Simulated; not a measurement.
**ScTe single point**

input.yaml

```yaml
crystal:
  lattice:
    - [4.129867, 0.0, 0.0]
    - [-2.064934, 3.57657, 0.0]
    - [0.0, 0.0, 13.711453]
  atoms:
    - { symbol: Te, position: [0.3333, 0.6667, 0.25] }
    - { symbol: Te, position: [0.6666, 0.3333, 0.75] }
    - { symbol: Te, position: [0.0, 0.0, 0.0] }
    - { symbol: Te, position: [0.0, 0.0, 0.5] }
    - { symbol: Sc, position: [0.3333, 0.6667, 0.6183] }
    - { symbol: Sc, position: [0.6666, 0.3333, 0.1183] }
    - { symbol: Sc, position: [0.3333, 0.6667, 0.8817] }
    - { symbol: Sc, position: [0.6667, 0.3334, 0.3817] }
  symmetry: { tolerance: 0.0003 }
kpoints:
  mp_grid: { grid: [9, 9, 3], shift: [0, 0, 0] }
  band_path:
    path:
      - [0.0, 0.0, 0.0]
      - [0.49999997, -4.0e-08, 0.0]
      - [0.33333331, 0.33333331, 0.0]
      - [0.0, 0.0, 0.0]
      - [0.0, 0.0, 0.5]
      - [0.49999997, -4.0e-08, 0.5]
      - [0.33333331, 0.33333331, 0.5]
      - [0.0, 0.0, 0.5]
      - [0.49999997, -4.0e-08, 0.5]
      - [0.49999997, -4.0e-08, 0.0]
      - [0.33333331, 0.33333331, 0.5]
    npoints: 6
magnetization:
  spin_polarized: false
scf:
  occupations: { method: fermi_dirac }
  lower_state_search: "off"
  max_iter: 200
hamiltonian:
  pseudopotentials: { kind: paw }
  xc: pbe
basis:
  ecutwfc: 420
  fft_grid_basis: typed
output:
  forces: true
  stress: true
  eigenvalues: true
  bader: true
  populations: true
  elf: true
  write_potential: true
  volumetric_format: npy
  dos:
    e_range: [-12, 8]
    de: 0.05
    projected: { site_lists: { Sc: [Sc], Te: [Te] } }
checkpoint:
  read: saved_state
```

The run starts from an earlier solution of this cell. 

Excerpt of what it printed:

```
Warning: the atoms were moved onto the symmetric positions of the space group found under crystal.symmetry.tolerance 3.0e-4 (fractional; no operation is sought that the atoms, as they stand in a round, miss by more than twice it, and no atom is moved by as much as it), and the run uses the moved positions.
Pseudopotentials: kind: paw
Pseudopotential: Te, paw, valence charge 16, recommended cutoff 420 eV (normal), Te.paw
Pseudopotential: Sc, paw, valence charge 11, recommended cutoff 420 eV (normal), Sc.paw
Functional definition: PBE
  exchange = pbe_x(kappa = kappa, mu = beta*pi^2/3)
  correlation = pbe_c(beta = beta)
Crystal: 8 atoms, lattice volume = 202.529 Å³
Basis set: ecut = 420 eV, 3897 PW (Γ), exchange–correlation on 60×60×192 points (8 copies of the dense FFT grid, shifted against one another)
Bands: 65, of which v1, the nominal top of the filled ones, is band 54 counted from 1 (53 counted from 0)
Symmetry: 24 space group operations
Space group: P63/mmc (ITA 194), of the structure as read, at distance tolerance 1.8e-3 Å
k-points: 24 of 243
Initial density: read from a saved state, or passed on in memory by an earlier SCF of this step, an earlier step, the calling program or the single point that the run made first
Functional: x = pbe(κ = 0.804, μ = 0.2195), c = pbe(β = 0.0667)
SCF iter   1: F=—  Δρ=4.13e-4  dr2=3.38e-4
SCF iter   2: F=—  Δρ=2.13e-4  dr2=8.72e-5
SCF iter   3: F=—  Δρ=4.75e-5  dr2=4.50e-6
SCF iter   4: F=—  Δρ=1.08e-5  dr2=3.43e-7
SCF iter   5: F=-36472.4272 eV  Δρ=3.26e-6  dr2=3.70e-8
SCF iter   6: F=-36472.4272 eV  Δρ=1.13e-6  dr2=4.84e-9
Free energy (F): -36472.4272 eV
Harris-Foulkes:  -36472.4272 eV  (|F-HF|=5.89e-10)
Internal energy: -36472.2722 eV  (E = F + TS)
E sigma→0 (E₀):  -36472.3497 eV
Entropy (-TS):   -0.1550 eV (-19.377 meV/atom)
Fermi energy:    11.8843 eV
--- Per-component energies (eV) ---
  E_band       = -1524.9524
  E_kinetic    = 1777.2818
  E_local      = -7760.2212  (includes V_loc(G=0)·N_el)
  E_nonlocal   = -904.2201
  E_hartree    = 4148.4931
  E_xc         = -920.5279
  E_vxc        = -941.8441  (∫ρ·V_xc dr)
  E_paw        = -22476.7603  (= ΣΔE_a)
  E_vpaw       = -1992.9357  (= ΣTr[D̂ρ^β])
  E_aug_tail   = -0.0007  (compensation charges beyond the density's cutoff)
  E_ewald      = -10336.3168
  E_smearing   = -0.1550  (= −TS)
--- Stress (GPa, compression-positive) ---
        0.5431       0.0000       0.0000
        0.0000       0.5431       0.0000
        0.0000       0.0000       0.6371
  P = ⅓ Tr σ = 0.5745 GPa (5.745 kbar)
--- Löwdin populations: 8 sites ---
  site symbol       q [e]
     0     Te     16.3296
     1     Te     16.3296
     2     Te     16.2660
     3     Te     16.2660
     4     Sc     10.5712
     5     Sc     10.5712
     6     Sc     10.5712
     7     Sc     10.5712
  spilling = 0.0049 (of n_electrons = 108.0000)
--- Bader charges: 8 sites ---
  site symbol  charge [e]  shift [e]
     0     Te     -1.3327     0.0002
     1     Te     -1.3327     0.0002
     2     Te     -1.4800     0.0001
     3     Te     -1.4801     0.0001
     4     Sc      1.4064     0.0001
     5     Sc      1.4064     0.0001
     6     Sc      1.4064     0.0001
     7     Sc      1.4064     0.0001
```

Absolute energies hang on the potentials; compare differences alone.

Origin: a database entry at a rescaled volume.

Run time: the run behind this (8 atoms in its input) took 52 s of wall time on one thread (processor not recorded). The program was a development build.
